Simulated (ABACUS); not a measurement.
Something may be wrong with this ABACUS 3.10.1 calculation of MnPd.

Contents of INPUT:

```
INPUT_PARAMETERS
suffix              MnPd
calculation         scf
basis_type          lcao
pseudo_dir          ./
orbital_dir         ./
symmetry            1
dft_functional      pz
ecutwfc             100
pseudo_rcut         7
nspin               2
nbands              23
ks_solver           genelpa
smearing_method     fermi
smearing_sigma      0.00367493
scf_thr             1e-07
scf_nmax            100
mixing_type         broyden
mixing_beta         0.4
cal_force           1
cal_stress          1
out_mul             1
```

STRU

```
ATOMIC_SPECIES
Pd 106.4200 Pd_ONCV_PBE-1.2.upf
Mn 54.9380 Mn_ONCV_PBE-1.2.upf

NUMERICAL_ORBITAL
Pd_confined-atom_7au_3s2p2d1f.orb
Mn_confined-atom_7au_3s2p2d1f.orb

LATTICE_CONSTANT
1.8897261246

LATTICE_VECTORS
2.8770000000 0.0000000000 0.0000000000
0.0000000000 2.8770000000 0.0000000000
0.0000000000 0.0000000000 3.5850000000

ATOMIC_POSITIONS
Direct

Pd
0.0
1
0.5000000000 0.5000000000 0.5000000000 1 1 1 mag 0

Mn
0.0
1
0.0000000000 0.0000000000 0.0000000000 1 1 1 mag 4
```

Contents of KPT:

```
K_POINTS
0
Gamma
6 6 6 0 0 0
```

Potentials or basis: SG15 ONCV 1.2 PBE, DZP LCAO (the cutoffs set its grid).

Command:

```console
$ OMP_NUM_THREADS=4 abacus > log
```

running log:

```text
ABACUS v3.10.1

               Atomic-orbital Based Ab-initio Computation at UStc

 !!!!!!!!!!!!!!!!!!!!!!!!!!!!!!!!!!!!!!!!!!!!!!!!!!!!!!!!!
                         NOTICE
 !!!!!!!!!!!!!!!!!!!!!!!!!!!!!!!!!!!!!!!!!!!!!!!!!!!!!!!!!

 The parameter smearing_method must be 'gauss', 'gaussian', 'fd', 'fermi-dirac', 'fixed', 'mp', 'mp2', 'mp3marzari-vanderbilt', 'cold' or 'mv'!
 CHECK IN FILE : OUT.MnPd/warning.log

 !!!!!!!!!!!!!!!!!!!!!!!!!!!!!!!!!!!!!!!!!!!!!!!!!!!!!!!!!
                         NOTICE
 !!!!!!!!!!!!!!!!!!!!!!!!!!!!!!!!!!!!!!!!!!!!!!!!!!!!!!!!!
```

Task: What happened, and what is wrong with the input?

Result: The input was rejected before any iteration. The input holds a flaw that was put in on purpose: unknown smearing name (smearing_method = fermi).

Cost: the LDA single point behind this (2 atoms in its input) lasted 0.16 s of wall time on 4 threads of Intel Xeon Platinum 8259CL (Skylake/Cascade Lake). The host was shared, so the time is rough.
